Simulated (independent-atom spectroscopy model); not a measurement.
Simulated without chemical shifts from Dirac-Slater cross sections, dipole angular factors and TPP-2M paths; analyser transmission is flat. The TPP-2M gap parameter is set to 0, which shortens the paths if the solid is an insulator. Listed are full shells bound by more than 14 eV, with kinetic energy above 150 eV and area above 1 % of the strongest (a doublet is listed only if both partners pass the cuts on binding and kinetic energy, and then whole if its stronger partner passes 1 %); Auger lines and the 2s levels of N, O and F are left out, and shallow levels are bands in real solids. Conditions: photon energy 1253.6 eV, 45° between source and analyser; density 7.228 g/cm³.

**Question.** Every element of the compound shows at least one peak. Which elements are present, and in what ratio?

| binding energy (eV) | relative intensity |
| --- | --- |
| 14.8 | 2.5 |
| 17.0 | 1.2 |
| 28.3 | 2.4 |
| 30.3 | 1.2 |
| 48.0 | 3.0 |
| 51.1 | 1.2 |
| 60.8 | 31.7 |
| 63.0 | 1.2 |
| 63.8 | 24.8 |
| 89.9 | 23.9 |
| 92.6 | 16.5 |
| 95.2 | 1.2 |
| 178.6 | 15.0 |
| 192.0 | 7.2 |
| 253.5 | 5.6 |
| 296.3 | 29.6 |
| 311.9 | 20.2 |
| 398.7 | 12.2 |
| 403.6 | 6.2 |
| 495.8 | 12.1 |
| 498.0 | 6.1 |
| 532.0 | 40.4 |
| 577.8 | 3.9 |
| 691.1 | 3.0 |
| 780.5 | 100.0 |
| 795.7 | 67.6 |

In this model the signal per atom, relative to the largest, is 1.00 for the peak at 780.5, 0.244 for the peak at 398.7, 0.635 for the peak at 60.8, 0.135 for the peak at 532.0.

**Answer.** Ba₂ScIrO₆. Assignments: 14.8 Ba 5p3/2, 17.0 Ba 5p1/2, 28.3 Sc 3p, 30.3 Ba 5s, 48.0 Ir 5p3/2, 51.1 Sc 3s, 60.8 Ir 4f7/2, 63.0 Ir 5p1/2, 63.8 Ir 4f5/2, 89.9 Ba 4d5/2, 92.6 Ba 4d3/2, 95.2 Ir 5s, 178.6 Ba 4p3/2, 192.0 Ba 4p1/2, 253.5 Ba 4s, 296.3 Ir 4d5/2, 311.9 Ir 4d3/2, 398.7 Sc 2p3/2, 403.6 Sc 2p1/2, 495.8 Ir 4p3/2, 498.0 Sc 2s, 532.0 O 1s, 577.8 Ir 4p1/2, 691.1 Ir 4s, 780.5 Ba 3d5/2, 795.7 Ba 3d3/2. Intensity over signal per atom gives Ba 100.0/1.00 ≈ 100, Sc 12.2/0.244 ≈ 50, Ir 31.7/0.635 ≈ 50, O 40.4/0.135 ≈ 300, in the ratio 2 : 1 : 1 : 6.
